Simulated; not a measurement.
**Rb$_{2}$PtCl$_{6}$: the gap from level to level**

A database entry relaxed whole under r2SCAN at zero pressure (Fm-3m, No. 225):

```
CELL_PARAMETERS angstrom
0.00000 4.99411 4.99411
4.99411 0.00000 4.99411
4.99411 4.99411 0.00000
ATOMIC_POSITIONS crystal
Rb 0.25000 0.25000 0.25000
Rb 0.75000 0.75000 0.75000
Pt 0.00000 0.00000 0.00000
Cl 0.76623 0.23377 0.23377
Cl 0.23377 0.76623 0.23377
Cl 0.23377 0.76623 0.76623
Cl 0.76623 0.23377 0.76623
Cl 0.23377 0.23377 0.76623
Cl 0.76623 0.76623 0.23377
```

Its volume is 27.68 Å³ an atom, +3.2 % against the entry's 26.82, which is old or was flagged in a check.

Single points on this cell with plane-wave PAW DFT (r2SCAN 500 eV, hybrids 420 eV; fermi-dirac occupations of width 0.020 eV; no moments): r2SCAN on a 6×6×6 Γ-centred mesh; r2SCAN with spin-orbit coupling on a 6×6×6 Γ-centred mesh; HSE06 on a 4×4×4 Γ-centred mesh; PBE0 on a 4×4×4 Γ-centred mesh.

What does each level give for gap and charges?

The runs give:

```json
{"level": "r2SCAN", "gap (eV), or kind": "2.14", "pressure (GPa)": "0.0", "Bader charge of Rb (e)": "+0.88", "Bader charge of Pt (e)": "+1.07", "Bader charge of Cl (e)": "-0.47"}
{"level": "r2SCAN with spin-orbit coupling", "gap (eV), or kind": "2.00", "pressure (GPa)": "0.1", "Bader charge of Rb (e)": "+0.88", "Bader charge of Pt (e)": "+1.09", "Bader charge of Cl (e)": "-0.48"}
{"level": "HSE06", "gap (eV), or kind": "3.25", "pressure (GPa)": "0.0", "Bader charge of Rb (e)": "+0.89", "Bader charge of Pt (e)": "+1.06", "Bader charge of Cl (e)": "-0.47"}
{"level": "PBE0", "gap (eV), or kind": "4.01", "pressure (GPa)": "-0.1", "Bader charge of Rb (e)": "+0.89", "Bader charge of Pt (e)": "+1.07", "Bader charge of Cl (e)": "-0.47"}
```

Under r2SCAN the gap is 2.14 eV, over mesh and band path. HSE06 moves it by +1.11 eV and PBE0 by +1.87 eV; PBE0 keeps its exact exchange at long range, which widens the gap over HSE06's by 0.76 eV on their common mesh. Spin-orbit coupling moves the r2SCAN gap by -0.14 eV, which the hybrid values lack.

Caveats: the relaxation kept the start's symmetry; HSE06 is read on its mesh and at the zone's corners, PBE0 on its mesh alone; hybrid pressures are good to a few tenths of a GPa; pressure is positive in compression.

Run times: 5 timed runs behind this (inputs of 9 atoms) needed 17 s to 2.5 min of wall time each (median 69 s), on 4 threads of AMD EPYC 9R14 (Zen 4). Launch command: `dft run input.yaml --threads 4 --pin off --max-ram 10240MiB --backend cpu --events-out ev --progress --plain --runs-dir out`. The hosts were shared with other jobs. The program was a development build.
